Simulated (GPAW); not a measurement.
HfS2, 3 atoms in the cell. The structure is trigonal, space group P-3m1 (No. 164). The conventional cell has a = 3.640 Å, b = 3.640 Å, c = 6.056 Å, α = 90.00°, β = 90.00°, γ = 120.00°. Hf (site symmetry -3m) has 6 S at 2.54 Å as nearest neighbours. Around S (site symmetry 3m) lie 3 Hf at 2.54 Å. The cell is a database's computed one.

| Property | Result |
| --- | --- |
| Program | GPAW 26.7.0 |
| Task | single point |
| Functional | PBE |
| Potentials or basis | GPAW PAW data sets (gpaw-data 1.2.1) |
| Cutoff | 900 eV |
| Basis | pw |
| k mesh | 6 × 6 × 3 |
| Occupations | fermi-dirac, width 0.05 eV |
| Spin | no spin polarisation |
| Maxiter | 50 |

Potentials or basis: GPAW PAW data sets (gpaw-data 1.2.1), pw.

Run with:

```bash
$ OMP_NUM_THREADS=1 python run.py
```

Hardware: 1 thread of Arm Neoverse V2 (shared host).

**Question.** How long does it take, and how much memory?

**Answer.** Wall time 29 s on 1 thread of Arm Neoverse V2, with other jobs on the host, peak memory 0.21 GiB. Counts: scf iterations 10, plane waves 4311, bands 24, k points 17.
